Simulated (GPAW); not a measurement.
# BaO (Fm-3m) in GPAW: notebook

Aim: see how the results for BaO move with the level of theory and the settings. Levels: PBEsol, PBE, LDA. Tasks: band structure, equation of state, G0W0 quasiparticle levels.

Program: GPAW 26.7.0. These are calculated values, not measurements. Logs are shortened: lines on timing, memory, paths and dates and some standing lists are left out, and cuts for length are marked. The log counts tension as positive stress, the text compression.

## Step 1: The crystal as given

Symmetry: Fm-3m, No. 225, cubic system. Conventional cell: a = 5.500 Å, b = 5.500 Å, c = 5.500 Å, α = 90.00°, β = 90.00°, γ = 90.00°. Ba (site symmetry m-3m) has 6 O at 2.75 Å as nearest neighbours. O (site symmetry m-3m) is surrounded by 6 Ba at 2.75 Å.

## Step 2: Band structure, PBEsol

Input file run.py:

```python
from ase import Atoms
from ase.dft.bandgap import bandgap
from ase.io import write
from ase.units import GPa
from gpaw import GPAW, PW, setup_paths

setup_paths.insert(0, '.')

atoms = Atoms(['Ba', 'O'],
              cell=[[0.0, 2.75, 2.75],
                    [2.75, 0.0, 2.75],
                    [2.75, 2.75, 0.0]],
              scaled_positions=[[0.0, 0.0, 0.0],
                                [0.5, 0.5, 0.5]],
              pbc=True)

calc = GPAW(mode=PW(800),
            xc='PBEsol',
            kpts={'size': (8, 8, 8), 'gamma': True},
            occupations={'name': 'fermi-dirac', 'width': 0.05},
            nbands=16,
            convergence={'density': 1e-05, 'energy': 1e-05},
            maxiter=150,
            txt='gpaw.txt')
atoms.calc = calc
energy = atoms.get_potential_energy()
forces = atoms.get_forces()
stress = atoms.get_stress()
calc.write('gs.gpw')
write('result.traj', atoms)
print(f'Energy: {energy:.6f} eV')
print('Forces (eV/A):')
print(forces.round(4))
print('Stress (GPa):', (stress / GPa).round(3))
print('Fermi level:', round(calc.get_fermi_level(), 4), 'eV')
print(f'Gap: {bandgap(calc)[0]:.4f} eV, direct: {bandgap(calc, direct=True)[0]:.4f} eV')

path = atoms.cell.bandpath('GXWKGLUWLK,UX', npoints=100, eps=1e-4)
bs_calc = calc.fixed_density(kpts=path, symmetry='off', nbands=27,
                             convergence={'bands': 'CBM+6.0', 'eigenstates': 1e-6}, txt='bands.txt')
bs = bs_calc.band_structure()
bs.write('bs.json')
print(f'Gap on the path: {bandgap(bs_calc)[0]:.4f} eV')
```

Potentials or basis: PAW data sets generated in the run's folder for this functional, pw.

Run with:

```sh
gpaw-setup -f PBEsol Ba O
OMP_NUM_THREADS=1 python run.py
```

gpaw.txt:

```text
__  _  _
 | _ |_)|_||  |
 |__||  | ||/\| - 26.7.0

Input parameters:
  mode=PW(ecut=800.0),
  convergence={'density': 1e-05, 'energy': 1e-05},
  kpts=MonkhorstPack(size=(8, 8, 8), gamma=True),
  maxiter=150,
  nbands=16,
  occupations=Occupations(name='fermi-dirac', width=0.05),
  xc=XC(name='PBEsol')

Diagonalizing LCAO Hamiltonian
Converting LCAO to pw mode

                O

       Ba

Atoms  # Å, Bohr magnetons
|   | symbol |        x |        y |        z |    initial magnetic moments |
|---|--------|----------|----------|----------|-----------------------------|
| 0 |     Ba | 0.000000 | 0.000000 | 0.000000 | ( 0.0000,  0.0000,  0.0000) |
| 1 |      O | 2.750000 | 2.750000 | 2.750000 | ( 0.0000,  0.0000,  0.0000) |

Unit cell  # Å
| periodic |        x |        y |        z |  lengths |    angles |
|----------|----------|----------|----------|----------|-----------|
|      yes | 0.000000 | 2.750000 | 2.750000 | 3.889087 | 60.000000 |
|      yes | 2.750000 | 0.000000 | 2.750000 | 3.889087 | 60.000000 |
|      yes | 2.750000 | 2.750000 | 0.000000 | 3.889087 | 60.000000 |

Number of symmetries: 48
Symmetry operations  # r_c * U_cc + t_c -> r_c
|    | kind |            matrix            |
|----|------|------------------------------|
|  0 |  σ   |  1, 0, 0,  1, 0,-1,  1,-1, 0 |
|  1 |  C2  |  1, 0, 0,  1,-1, 0,  1, 0,-1 |
|  2 |  E   |  1, 0, 0,  0, 1, 0,  0, 0, 1 |
|  3 |  σ   |  1, 0, 0,  0, 0, 1,  0, 1, 0 |
|  4 |  C4  |  1, 0,-1,  1, 0, 0,  1,-1, 0 |
|  5 |  S6  |  1, 0,-1,  1,-1, 0,  1, 0, 0 |
|  6 |  σ   |  1, 0,-1,  0, 1,-1,  0, 0,-1 |
|  7 |  C3  |  1, 0,-1,  0, 0,-1,  0, 1,-1 |
|  8 |  S6  |  1,-1, 0,  1, 0, 0,  1, 0,-1 |
|  9 |  C4  |  1,-1, 0,  1, 0,-1,  1, 0, 0 |
| 10 |  C3  |  1,-1, 0,  0,-1, 1,  0,-1, 0 |
| 11 |  σ   |  1,-1, 0,  0,-1, 0,  0,-1, 1 |
| 12 |  σ   |  0, 1, 0,  1, 0, 0,  0, 0, 1 |
| 13 |  C4  |  0, 1, 0,  0, 1,-1, -1, 1, 0 |
| 14 |  C3  |  0, 1, 0,  0, 0, 1,  1, 0, 0 |
| 15 |  S6  |  0, 1, 0, -1, 1, 0,  0, 1,-1 |
| 16 |  C2  |  0, 1,-1,  1, 0,-1,  0, 0,-1 |
| 17 |  σ   |  0, 1,-1,  0, 1, 0, -1, 1, 0 |
| 18 |  S4  |  0, 1,-1,  0, 0,-1,  1, 0,-1 |
| 19 |  C4  |  0, 1,-1, -1, 1, 0,  0, 1, 0 |
| 20 |  C3  |  0, 0, 1,  1, 0, 0,  0, 1, 0 |
| 21 |  σ   |  0, 0, 1,  0, 1, 0,  1, 0, 0 |
| 22 |  S6  |  0, 0, 1,  0,-1, 1, -1, 0, 1 |
| 23 |  C4  |  0, 0, 1, -1, 0, 1,  0,-1, 1 |
| 24 |  S4  |  0, 0,-1,  1, 0,-1,  0, 1,-1 |
| 25 |  C3  |  0, 0,-1,  0, 1,-1,  1, 0,-1 |
| 26 |  C2  |  0, 0,-1,  0,-1, 0, -1, 0, 0 |
| 27 |  S6  |  0, 0,-1, -1, 0, 0,  0,-1, 0 |
| 28 |  S4  |  0,-1, 1,  1,-1, 0,  0,-1, 0 |
| 29 |  C4  |  0,-1, 1,  0, 0, 1, -1, 0, 1 |
| 30 |  C2  |  0,-1, 1,  0,-1, 0,  1,-1, 0 |
| 31 |  σ   |  0,-1, 1, -1, 0, 1,  0, 0, 1 |
| 32 |  C3  |  0,-1, 0,  1,-1, 0,  0,-1, 1 |
| 33 |  S6  |  0,-1, 0,  0, 0,-1, -1, 0, 0 |
| 34 |  S4  |  0,-1, 0,  0,-1, 1,  1,-1, 0 |
| 35 |  C2  |  0,-1, 0, -1, 0, 0,  0, 0,-1 |
| 36 |  C2  | -1, 1, 0,  0, 1, 0,  0, 1,-1 |
| 37 |  S6  | -1, 1, 0,  0, 1,-1,  0, 1, 0 |
| 38 |  S4  | -1, 1, 0, -1, 0, 1, -1, 0, 0 |
| 39 |  C3  | -1, 1, 0, -1, 0, 0, -1, 0, 1 |
| 40 |  S6  | -1, 0, 1,  0, 0, 1,  0,-1, 1 |
| 41 |  C2  | -1, 0, 1,  0,-1, 1,  0, 0, 1 |
| 42 |  C3  | -1, 0, 1, -1, 1, 0, -1, 0, 0 |
| 43 |  S4  | -1, 0, 1, -1, 0, 0, -1, 1, 0 |
| 44 |  C2  | -1, 0, 0,  0, 0,-1,  0,-1, 0 |
| 45 |  i   | -1, 0, 0,  0,-1, 0,  0, 0,-1 |
| 46 |  σ   | -1, 0, 0, -1, 1, 0, -1, 0, 1 |
| 47 |  C2  | -1, 0, 0, -1, 0, 1, -1, 1, 0 |

BZ-sampling:
  Number of BZ points: 512
  Number of IBZ points: 29

  Monkhorst-Pack size: [8, 8, 8]
  Monkhorst-Pack shift: [0.0625, 0.0625, 0.0625]

K-points  # in reciprocal-cell coordinates
|     |                                coordinates |     weight |
|-----|--------------------------------------------|------------|
|   0 | (  0.00000000,   0.00000000,   0.00000000) | 0.00195312 |
|   1 | (  0.12500000,   0.12500000,   0.00000000) | 0.01171875 |
|   2 | (  0.12500000,   0.12500000,   0.12500000) | 0.01562500 |
|   3 | (  0.25000000,   0.12500000,   0.12500000) | 0.02343750 |
|   4 | (  0.25000000,   0.25000000,   0.00000000) | 0.01171875 |
|   5 | (  0.25000000,   0.25000000,   0.12500000) | 0.04687500 |
|   6 | (  0.25000000,   0.25000000,   0.25000000) | 0.01562500 |
|   7 | (  0.37500000,   0.25000000,  -0.37500000) | 0.04687500 |
|   8 | (  0.37500000,   0.25000000,   0.12500000) | 0.04687500 |
|   9 | (  0.37500000,   0.25000000,   0.25000000) | 0.04687500 |
| ... |                                            |            |
|  28 | (  0.50000000,   0.50000000,   0.50000000) | 0.00781250 |

Plane wave coefficients: 2162
Cutoff: 800.0 eV

Spin-components: 1 (collinear spins)
Bands:           16
Projectors:      11
Spin-degeneracy: 2
Datatype:        complex128

Parallelization:
  kpt:    1
  domain: 1
  band:   1

Density:
  Valence electrons: 16.0
  Components: 1
  Grid points: [27 27 27]
  Charge: 0.0  # |e|

Potential:
  Grid points: [27 27 27]

species:
  Ba:
    name:    Barium
    Z:       56.0
    valence: 10
    core:    46
    charge:  0.0  # [|e|]
    compensation charges:
      type: gauss
      rc: 0.37  # [Å]
      lmax: 2
    cutoffs:
      filter: 2.06  # [Å]
      core: 2.33  # [Å]
    projectors
    | kind |    occ | energy [eV] | rcut [Å] |
    |------|--------|-------------|----------|
    |   5s |  2.000 |     -33.673 |    1.164 |
    |   6s |  2.000 |      -3.245 |    1.164 |
    |   5p |  6.000 |     -18.749 |    1.164 |
    |    p |        |       0.000 |    1.164 |
    |    d |        |       0.000 |    1.164 |
    |    d |        |      27.211 |    1.164 |

    Using partial waves for Ba as LCAO basis

  O:
    name:    Oxygen
    Z:       8.0
    valence: 6
    core:    2
    charge:  0.0  # [|e|]
    compensation charges:
      type: gauss
      rc: 0.21  # [Å]
      lmax: 2
    cutoffs:
      filter: 1.17  # [Å]
      core: 0.83  # [Å]
    projectors
    | kind |    occ | energy [eV] | rcut [Å] |
    |------|--------|-------------|----------|
    |   2s |  2.000 |     -23.808 |    0.688 |
    |   2p |  4.000 |      -8.972 |    0.598 |
    |    s |        |       3.404 |    0.688 |
    |    p |        |      18.239 |    0.598 |
    |    d |        |       0.000 |    0.619 |

    Using partial waves for O as LCAO basis

Reference energy: -223224.694963  # eV

eigensolver:
  PPCG
  Converge bands: occupied
  niter=2

density mixing:
  MSR1-Mixer
  Pratt-step length: 0.05
  Maximum mixing coefficient: 0.75
  Old densities: 10
  SVD Regularization: 0.005
  Good broyden scale: 1.0
  Trust region scale: 1.0
  Backstep threshold: 4.0
  History deletion threshold: 6.0
  Fourier metric: weight=20.0, sigma=0.015

occupation numbers:
  Fermi-Dirac:
    width: 0.0500  # eV

poisson solver:
  ecut: 6400.0  # eV

xc functional:
  name: PBEsol with 2 nearest neighbor stencil

convergence criteria:
- Maximum integral of absolute [dens]ity change: 1e-05 electrons / valence electron
- Maximum [total energy] change in last 3 cyles: 1e-05 eV / valence electron
- Maximum integral of absolute [eigenst]ate change: 4e-08 eV^2 / valence electron
maximum number of iterations: 150

SCF iterations
|iter     | |      energy | eigst |  dens |
|---------|-|-------------|-------|-------|
|iter:   1| |  -14.344007 | +0.52 |       |
|iter:   2| |  -13.807665 | -1.85 | -0.90 |
|iter:   3| |  -12.657493 | -1.29 | -0.96 |
|iter:   4| |  -12.617522 | -2.33 | -1.40 |
|iter:   5| |  -12.611458 | -3.22 | -1.63 |
|iter:   6| |  -12.610733 | -4.37 | -2.41 |
|iter:   7| |  -12.610814 | -4.90 | -2.82 |
|iter:   8| |  -12.610811c| -6.55 | -3.51 |
|iter:   9| |  -12.610811c| -7.38 | -4.13 |
|iter:  10| |  -12.610811c| -8.22c| -4.97 |
|iter:  11| |  -12.610811c| -8.98c| -5.44c|

Converged in 11 steps
Energy contributions relative to reference atoms: (reference = -223224.694963)

Energy contributions:
  Kinetic:          14.280049
  Coulomb:         -11.969965
  Zero:              0.188220
  External:          0.000000
  Xc:              -15.109116
  Entropy:          -0.000000
  Spinorbit:         0.000000
  ----------------------------
  Free energy:     -12.610811
  Extrapolated:    -12.610811

dipole moment: (-33.241964, -33.241964, -33.241964)  # |e|*Ang

Fermi level: 8.129
Eigenvalues  # (at kpt = [0.000, 0.000, 0.000])
| band index |      eig [eV] | occ [0-2] |
|------------|---------------|-----------|
|          0 |       -18.602 |     2.000 |
|          1 |        -7.750 |     2.000 |
|          2 |        -3.080 |     2.000 |
|          3 |        -3.080 |     2.000 |
|          4 |        -3.080 |     2.000 |
|          5 |         6.769 |     2.000 |
[... 8 lines left out ...]
|         14 |        16.694 |     0.000 |
|         15 |        25.738 |     0.000 |

Gap: 1.817 eV
Transition (v -> c):
  (s=0, k=24, n=7, [0.50, 0.50, 0.00]) -> (s=0, k=24, n=8, [0.50, 0.50, 0.00])
No difference between direct/indirect transitions

Forces  # eV/Ang
|        x |        y |        z |
|----------|----------|----------|
| -0.00000 | -0.00000 | -0.00000 |  # Ba   0
|  0.00000 |  0.00000 |  0.00000 |  # O    1

Stress tensor  # eV/Ang^3
|         x |         y |         z |
|-----------|-----------|-----------|
| -0.004928 | -0.000000 | -0.000000 |
| -0.000000 | -0.004928 | -0.000000 |
| -0.000000 | -0.000000 | -0.004928 |

# Writing to gs.gpw (mode='')
```

Wall time 85 s (1 thread of Arm Neoverse V1, shared host); peak memory 0.33 GiB.

Results:

* Free energy: -12.6108 eV
* Pressure: 0.8 GPa
* Band gap on the k mesh: 1.82 eV, direct
* Band gap along the path: 1.82 eV, direct

Levels at the corners of the path, in eV from the valence-band top:
| point | band 6 | band 7 | band 8 | band 9 | band 10 | band 11 |
| --- | --- | --- | --- | --- | --- | --- |
| Γ | -0.44 | -0.44 | -0.44 | 3.48 | 4.64 | 4.64 |
| X | -0.21 | -0.21 | 0.00 | 1.82 | 6.03 | 9.01 |
| W | -1.45 | -0.23 | -0.23 | 4.52 | 4.52 | 6.93 |
| K | -1.01 | -0.82 | -0.16 | 3.30 | 6.52 | 7.09 |
| Γ | -0.44 | -0.44 | -0.44 | 3.48 | 4.64 | 4.64 |
| L | -2.13 | -1.60 | -1.60 | 4.90 | 7.22 | 7.22 |
| U | -1.01 | -0.82 | -0.16 | 3.30 | 6.52 | 7.09 |
| W | -1.45 | -0.23 | -0.23 | 4.52 | 4.52 | 6.93 |
| L | -2.13 | -1.60 | -1.60 | 4.90 | 7.22 | 7.22 |
| K | -1.01 | -0.82 | -0.16 | 3.30 | 6.52 | 7.09 |
| U | -1.01 | -0.82 | -0.16 | 3.30 | 6.52 | 7.09 |
| X | -0.21 | -0.21 | 0.00 | 1.82 | 6.03 | 9.01 |

Caveat: spin-orbit coupling is left out, which moves the levels of the heavy elements.

## Step 3: Equation of state, PBE

Input file run.py:

```python
from ase import Atoms
from ase.eos import EquationOfState
from ase.io import Trajectory
from ase.units import GPa
from gpaw import GPAW, PW

atoms = Atoms(['Ba', 'O'],
              cell=[[0.0, 2.75, 2.75],
                    [2.75, 0.0, 2.75],
                    [2.75, 2.75, 0.0]],
              scaled_positions=[[0.0, 0.0, 0.0],
                                [0.5, 0.5, 0.5]],
              pbc=True)

traj = Trajectory('eos.traj', 'w')
volumes, energies = [], []
for x in [0.94, 0.96, 0.98, 1.0, 1.02, 1.04, 1.06]:
    a = atoms.copy()
    a.set_cell(atoms.cell * x**(1 / 3), scale_atoms=True)
    calc = GPAW(mode=PW(800),
                xc='PBE',
                kpts={'size': (8, 8, 8), 'gamma': True},
                occupations={'name': 'fermi-dirac', 'width': 0.05},
                nbands=16,
                convergence={'density': 1e-05, 'energy': 1e-05},
                maxiter=150,
                txt=f'eos-{x:.2f}.txt')
    a.calc = calc
    energies.append(a.get_potential_energy(force_consistent=True))
    volumes.append(a.get_volume())
    p = -a.get_stress()[:3].mean() / GPa
    calc.write(f'eos-{x:.2f}.gpw')
    traj.write(a)
    print(f'{x:.2f} {volumes[-1]:10.4f} A^3 {energies[-1]:14.6f} eV {p:9.3f} GPa', flush=True)

v0, e0, B = EquationOfState(volumes, energies, eos='birchmurnaghan').fit()
print(f'V0 = {v0:.4f} A^3, E0 = {e0:.6f} eV, B0 = {B / GPa:.2f} GPa')
```

Potentials or basis: GPAW PAW data sets (gpaw-data 1.2.1), pw.

Run with:

```sh
OMP_NUM_THREADS=1 python run.py
```

What it wrote:

```text
__  _  _
 | _ |_)|_||  |
 |__||  | ||/\| - 26.7.0

Input parameters:
  mode=PW(ecut=800.0),
  convergence={'density': 1e-05, 'energy': 1e-05},
  kpts=MonkhorstPack(size=(8, 8, 8), gamma=True),
  maxiter=150,
  nbands=16,
  occupations=Occupations(name='fermi-dirac', width=0.05),
  xc=XC(name='PBE')

Diagonalizing LCAO Hamiltonian
Converting LCAO to pw mode

               O

       Ba

Atoms  # Å, Bohr magnetons
|   | symbol |        x |        y |        z |    initial magnetic moments |
|---|--------|----------|----------|----------|-----------------------------|
| 0 |     Ba | 0.000000 | 0.000000 | 0.000000 | ( 0.0000,  0.0000,  0.0000) |
| 1 |      O | 2.693862 | 2.693862 | 2.693862 | ( 0.0000,  0.0000,  0.0000) |

Unit cell  # Å
| periodic |        x |        y |        z |  lengths |    angles |
|----------|----------|----------|----------|----------|-----------|
|      yes | 0.000000 | 2.693862 | 2.693862 | 3.809696 | 60.000000 |
|      yes | 2.693862 | 0.000000 | 2.693862 | 3.809696 | 60.000000 |
|      yes | 2.693862 | 2.693862 | 0.000000 | 3.809696 | 60.000000 |

Number of symmetries: 48
Symmetry operations  # r_c * U_cc + t_c -> r_c
|    | kind |            matrix            |
|----|------|------------------------------|
|  0 |  σ   |  1, 0, 0,  1, 0,-1,  1,-1, 0 |
|  1 |  C2  |  1, 0, 0,  1,-1, 0,  1, 0,-1 |
|  2 |  E   |  1, 0, 0,  0, 1, 0,  0, 0, 1 |
|  3 |  σ   |  1, 0, 0,  0, 0, 1,  0, 1, 0 |
|  4 |  C4  |  1, 0,-1,  1, 0, 0,  1,-1, 0 |
|  5 |  S6  |  1, 0,-1,  1,-1, 0,  1, 0, 0 |
|  6 |  σ   |  1, 0,-1,  0, 1,-1,  0, 0,-1 |
|  7 |  C3  |  1, 0,-1,  0, 0,-1,  0, 1,-1 |
|  8 |  S6  |  1,-1, 0,  1, 0, 0,  1, 0,-1 |
|  9 |  C4  |  1,-1, 0,  1, 0,-1,  1, 0, 0 |
| 10 |  C3  |  1,-1, 0,  0,-1, 1,  0,-1, 0 |
| 11 |  σ   |  1,-1, 0,  0,-1, 0,  0,-1, 1 |
| 12 |  σ   |  0, 1, 0,  1, 0, 0,  0, 0, 1 |
| 13 |  C4  |  0, 1, 0,  0, 1,-1, -1, 1, 0 |
| 14 |  C3  |  0, 1, 0,  0, 0, 1,  1, 0, 0 |
| 15 |  S6  |  0, 1, 0, -1, 1, 0,  0, 1,-1 |
| 16 |  C2  |  0, 1,-1,  1, 0,-1,  0, 0,-1 |
| 17 |  σ   |  0, 1,-1,  0, 1, 0, -1, 1, 0 |
| 18 |  S4  |  0, 1,-1,  0, 0,-1,  1, 0,-1 |
| 19 |  C4  |  0, 1,-1, -1, 1, 0,  0, 1, 0 |
| 20 |  C3  |  0, 0, 1,  1, 0, 0,  0, 1, 0 |
| 21 |  σ   |  0, 0, 1,  0, 1, 0,  1, 0, 0 |
| 22 |  S6  |  0, 0, 1,  0,-1, 1, -1, 0, 1 |
| 23 |  C4  |  0, 0, 1, -1, 0, 1,  0,-1, 1 |
| 24 |  S4  |  0, 0,-1,  1, 0,-1,  0, 1,-1 |
| 25 |  C3  |  0, 0,-1,  0, 1,-1,  1, 0,-1 |
| 26 |  C2  |  0, 0,-1,  0,-1, 0, -1, 0, 0 |
| 27 |  S6  |  0, 0,-1, -1, 0, 0,  0,-1, 0 |
[... 93 lines left out ...]
  O:
    name:    Oxygen
    Z:       8.0
    valence: 6
    core:    2
    charge:  0.0  # [|e|]
    compensation charges:
      type: gauss
      rc: 0.21  # [Å]
      lmax: 2
    cutoffs:
      filter: 1.17  # [Å]
      core: 0.83  # [Å]
    projectors
    | kind |    occ | energy [eV] | rcut [Å] |
    |------|--------|-------------|----------|
    |   2s |  2.000 |     -23.961 |    0.688 |
    |   2p |  4.000 |      -9.029 |    0.598 |
    |    s |        |       3.251 |    0.688 |
    |    p |        |      18.182 |    0.598 |
    |    d |        |       0.000 |    0.619 |

    Using partial waves for O as LCAO basis

Reference energy: -223318.694812  # eV

eigensolver:
  PPCG
  Converge bands: occupied
  niter=2

density mixing:
  MSR1-Mixer
  Pratt-step length: 0.05
  Maximum mixing coefficient: 0.75
  Old densities: 10
  SVD Regularization: 0.005
  Good broyden scale: 1.0
  Trust region scale: 1.0
  Backstep threshold: 4.0
  History deletion threshold: 6.0
  Fourier metric: weight=20.0, sigma=0.015

occupation numbers:
  Fermi-Dirac:
    width: 0.0500  # eV

poisson solver:
  ecut: 6400.0  # eV

xc functional:
  name: PBE with 2 nearest neighbor stencil

convergence criteria:
- Maximum integral of absolute [dens]ity change: 1e-05 electrons / valence electron
- Maximum [total energy] change in last 3 cyles: 1e-05 eV / valence electron
- Maximum integral of absolute [eigenst]ate change: 4e-08 eV^2 / valence electron
maximum number of iterations: 150

SCF iterations
|iter     | |      energy | eigst |  dens |
|---------|-|-------------|-------|-------|
|iter:   1| |  -13.769691 | +0.49 |       |
|iter:   2| |  -13.185177 | -1.93 | -0.89 |
|iter:   3| |  -11.916150 | -1.19 | -0.95 |
|iter:   4| |  -11.882073 | -2.32 | -1.41 |
|iter:   5| |  -11.884347 | -3.18 | -1.64 |
|iter:   6| |  -11.883592 | -4.29 | -2.41 |
|iter:   7| |  -11.883745 | -4.81 | -2.83 |
|iter:   8| |  -11.883744c| -6.54 | -3.49 |
|iter:   9| |  -11.883745c| -7.34 | -4.14 |
|iter:  10| |  -11.883745c| -7.89c| -4.90 |
|iter:  11| |  -11.883745c| -8.57c| -5.41c|

Converged in 11 steps
Energy contributions relative to reference atoms: (reference = -223318.694812)

Energy contributions:
  Kinetic:          22.050370
  Coulomb:         -18.154276
  Zero:              0.175341
  External:          0.000000
  Xc:              -15.955180
  Entropy:          -0.000000
  Spinorbit:         0.000000
  ----------------------------
  Free energy:     -11.883745
  Extrapolated:    -11.883745

dipole moment: (-32.609311, -32.609311, -32.609311)  # |e|*Ang

Fermi level: 9.053
Eigenvalues  # (at kpt = [0.000, 0.000, 0.000])
| band index |      eig [eV] | occ [0-2] |
|------------|---------------|-----------|
|          0 |       -17.727 |     2.000 |
|          1 |        -7.043 |     2.000 |
|          2 |        -2.084 |     2.000 |
|          3 |        -2.084 |     2.000 |
|          4 |        -2.084 |     2.000 |
|          5 |         7.585 |     2.000 |
[... 8 lines left out ...]
|         14 |        17.874 |     0.000 |
|         15 |        27.347 |     0.000 |

Gap: 1.675 eV
Transition (v -> c):
  (s=0, k=24, n=7, [0.50, 0.50, 0.00]) -> (s=0, k=24, n=8, [0.50, 0.50, 0.00])
No difference between direct/indirect transitions

Stress tensor  # eV/Ang^3
|         x |         y |         z |
|-----------|-----------|-----------|
| -0.065157 | -0.000000 | -0.000000 |
| -0.000000 | -0.065157 |  0.000000 |
| -0.000000 |  0.000000 | -0.065157 |

# Writing to eos-0.94.gpw (mode='')
```

It took 2.1 min on 1 thread of Arm Neoverse V2, shared host; peak memory 0.32 GiB.

What came out:

```
Equilibrium volume : 21.98 Å³/atom (rough: see the caveat)
Bulk modulus       : 69 GPa (rough)
```

Energy against volume, from the lowest point:
| volume (Å³/atom) | energy (meV/atom) |
| --- | --- |
| 19.549 | 71.38 |
| 19.965 | 47.17 |
| 20.381 | 28.58 |
| 20.797 | 15.04 |
| 21.213 | 6.09 |
| 21.629 | 1.20 |
| 22.045 | 0.00 |

Caveat: the minimum lies near or beyond the end of the volumes run. The run has no spin-orbit coupling, so splittings on Ba are missing.

[end of part 1 of 2]
